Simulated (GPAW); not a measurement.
Write an ASE script for GPAW 26.7.0 that does the following.

```
Task                : equation of state
Functional          : SCAN
Potentials or basis : GPAW PAW data sets (gpaw-data 1.2.1)
Cutoff              : 800 eV
Basis               : pw
k mesh              : 8 × 8 × 8
Occupations         : fermi-dirac, width 0.05 eV
Spin                : no spin polarisation
Maxiter             : 150
Eos scales          : [0.94, 0.96, 0.98, 1.0, 1.02, 1.04, 1.06]
```

BAs:

```
As B
1.0
     0.00000    2.38850    2.38850
     2.38850    0.00000    2.38850
     2.38850    2.38850    0.00000
As B
1 1
Direct
  0.75000 0.75000 0.75000
  0.00000 0.00000 0.00000
```

One way to write it, as run:

run.py

```python
from ase import Atoms
from ase.eos import EquationOfState
from ase.io import Trajectory
from ase.units import GPa
from gpaw import GPAW, PW

atoms = Atoms(['As', 'B'],
              cell=[[0.0, 2.3885, 2.3885],
                    [2.3885, 0.0, 2.3885],
                    [2.3885, 2.3885, 0.0]],
              scaled_positions=[[0.75, 0.75, 0.75],
                                [0.0, 0.0, 0.0]],
              pbc=True)

traj = Trajectory('eos.traj', 'w')
volumes, energies = [], []
for x in [0.94, 0.96, 0.98, 1.0, 1.02, 1.04, 1.06]:
    a = atoms.copy()
    a.set_cell(atoms.cell * x**(1 / 3), scale_atoms=True)
    calc = GPAW(mode=PW(800),
                xc='MGGA_X_SCAN+MGGA_C_SCAN',
                kpts={'size': (8, 8, 8), 'gamma': True},
                occupations={'name': 'fermi-dirac', 'width': 0.05},
                nbands=11,
                convergence={'density': 1e-05, 'energy': 1e-05},
                maxiter=150,
                txt=f'eos-{x:.2f}.txt')
    a.calc = calc
    energies.append(a.get_potential_energy(force_consistent=True))
    volumes.append(a.get_volume())
    p = -a.get_stress()[:3].mean() / GPa
    calc.write(f'eos-{x:.2f}.gpw')
    traj.write(a)
    print(f'{x:.2f} {volumes[-1]:10.4f} A^3 {energies[-1]:14.6f} eV {p:9.3f} GPa', flush=True)

v0, e0, B = EquationOfState(volumes, energies, eos='birchmurnaghan').fit()
print(f'V0 = {v0:.4f} A^3, E0 = {e0:.6f} eV, B0 = {B / GPa:.2f} GPa')
```

Potentials or basis: GPAW PAW data sets (gpaw-data 1.2.1), pw.

Run with:

```bash
$ OMP_NUM_THREADS=1 python run.py
```

Results of the run:

```
Equilibrium volume : 13.64 Å³/atom (rough: see the caveat)
Bulk modulus       : 146 GPa (rough)
```

Caveat: the PAW data sets were made with another functional, which shifts forces and pressure a little.

Run time: 4.6 min on 1 thread of Arm Neoverse V1, on a shared host, peak memory 0.52 GiB.
